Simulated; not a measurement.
MgO (Fm-3m), a film clamped to a substrate

The calculation used an electronic-structure code, DFT PBE, scalar-relativistic, plane waves, PAW. The runs took a 420 eV cutoff, a Γ-centred 10×10×10 mesh and Gaussian smearing (0.05 eV). No spin polarisation. Energies are free energies at this smearing, counted from the undisturbed cell; pressure is positive in compression.

The undisturbed cell (relaxed at this level):

```xyz
2
Lattice="0.0000 2.1269 2.1269 2.1269 0.0000 2.1269 2.1269 2.1269 0.0000" Properties=species:S:1:pos:R:3 pbc="T T T"
Mg    0.0000    0.0000    0.0000
O     2.1269    2.1269    2.1269
```

The cell (2 atoms, V0 = 19.24 Å³) is strained by p along both x and y and by q along z, fractional coordinates fixed. τp = (1/V0) ∂E/∂p = (σxx + σyy)(1 + p)(1 + q) and τq = (1/V0) ∂E/∂q = σzz(1 + p)², with tension positive.

```csv
p,q,ΔE (meV/atom),τp (GPa),τq (GPa)
0.000,0.000,0.00,0.00,0.00
-0.025,0.000,14.71,-20.50,-4.51
0.025,0.000,12.27,15.59,4.49
0.000,-0.025,5.57,-4.61,-7.82
0.000,0.025,4.53,4.39,5.71
```

**Question.** Get the second derivatives of the energy density.

**Answer.** Central differences give A = ∂τp/∂p = 722 GPa (C11 + C22 + 2 C12), C = ∂τq/∂q = 271 GPa (C33) and the cross term B = ∂τq/∂p = 180 GPa (C13 + C23); ∂τp/∂q = 180 GPa must equal B, and any difference shows higher-order terms. The ions are clamped. In a cubic crystal C11 = C = 271, C12 = B/2 = 90 GPa and A should be 2(C11 + C12) = 721 GPa; the bulk modulus is (C11 + 2 C12)/3 = 150 GPa.

**Question.** A film of this crystal grows with z along the normal on a substrate that imposes p. How does its thickness respond, and what does the misfit cost?

**Answer.** Count p and q from the stress-free cell. A free surface needs τq = 0, so q = −(B/C) p = -0.66 p. The energy density left is (A − B²/C) p²/2 = M p², with the biaxial modulus M = 301 GPa; a misfit of 1 % costs 1.81 meV/atom, against 2.17 meV/atom if the thickness were held.

At p = 0.050 the energies along q are 41.7 (q = -0.050), 36.7 (q = -0.025), 44.8 (q = 0.000), 62.4 (q = 0.025), 86.7 (q = 0.050) meV/atom.

**Question.** Does the linear rule hold at this misfit?

**Answer.** A parabola through the lowest point and its neighbours has its minimum at q = -0.028, 36.6 meV/atom. With the stress left in the starting cell, τp0 and τq0, linear elasticity gives q = −(τq0 + Bp)/C = -0.033 and E = V0(τp0 p + τq0 q + Ap²/2 + Bpq + Cq²/2)/N = 45.2 meV/atom. The energies differ by more than a tenth, so the quadratic law fails here: the gap holds the anharmonic part, with some error from the wide steps. Cubic terms also shift the vertex of so wide a parabola.

MgO resists stretching along its cube axes much more than it couples one axis to another, with C11 at 271 GPa against 90 GPa for C12. The Mg–O contacts lie along these axes, so axial strain works directly against the short-range repulsion between the ions, while the transverse coupling is left mostly to Coulomb forces and more distant neighbours. A film under tension therefore thins too little to conserve its volume, and freeing its thickness saves only a modest part of the misfit energy.

The repulsion also explains the anharmonicity: it falls off steeply as the contacts lengthen, so stretching costs less than equal compression along both p and q, and at p = 0.050 the film stores less energy than the quadratic law predicts. A compressive misfit of that size would probably cost more than the law gives. Holding the fractional coordinates fixed loses nothing here, since every ion remains an inversion centre under these strains. The elastic energies alone don't set a critical thickness, which also depends on the energy of misfit dislocations.

Timing: 25 of the runs behind this (PBE single point; inputs of 2 atoms) needed 0.41 to 1.8 s of wall time each (median 0.89 s), on 1 to 2 threads of Arm Neoverse N1 or virtual AMD Turin (Zen 5). Launch command of the longest: `dft run input.yaml --threads 1 --pin off --max-ram 2560MiB --backend cpu --events-out ev --progress --plain --runs-dir out`. The hosts were shared with other jobs. The program was a development build.
